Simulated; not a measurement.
## LaAg: pressure against volume per atom

Results calculated with an electronic-structure code, not measured. Periodic Kohn-Sham DFT of a crystal at fixed atoms; pressure and stress are positive in compression; the energy is the free energy less that of spherical unpolarised free atoms; site moments are those in the method's own spheres, positive along +z.

Cell of the first row (space group Pm-3m, No. 221):
```
CELL_PARAMETERS angstrom
3.70920 0.00000 0.00000
0.00000 3.70920 0.00000
0.00000 0.00000 3.70920
ATOMIC_POSITIONS crystal
La 0.50000 0.50000 0.50000
Ag 0.00000 0.00000 0.00000
```

Settings of every row: method frozen-core PAW; functional PBE; relativity scalar; k mesh 9x9x9; filling fermi-dirac; smearing width 0.08 eV; wave cutoff 420 eV; paw set soft_2.

Atom start moment: 0 on all atoms.

Limits: no spin-orbit coupling on heavy atoms.

```csv
row,volume per atom (Å³),pressure (GPa)
1,25.516,6.095
2,26.047,?
3,26.579,3.245
4,27.11,2.019
5,27.642,0.909
```

Question: what pressure should row 2 give?

Worked fit of pressure. Take u = (V_r/V)^(2/3) − 1 with V_r = 26.845 Å³ an atom, which is twice the finite (Eulerian) strain; such expansions in the strain, on which the Birch-Murnaghan equation of state is built, carry the rest volume and the bulk modulus. The shown rows have u = 0.03443, 0.00666, -0.00653, -0.01932. Least squares give pressure = 2.6157 + 92.91 × u + 236.58 × u² GPa; a straight line predicts inner rows, each left out in turn, worse (root mean square 0.1 against 0.00014 GPa). All shown rows lie on it to the printed digit. The withheld row has u = 0.02032, so the fit gives 2.6157 + 92.91 × (0.02032) + 236.58 × (0.02032)² = 4.601 GPa.

The calculation gave 4.6 GPa. The fit lies 0.001 GPa (0.019 % of the column's range) above it, one unit of the last digit.

Time and hardware: 5 timed runs behind this (inputs of 2 atoms) took 4.8 to 14 s of wall time each (median 5 s), on one thread (processor not recorded). The program was a development build.
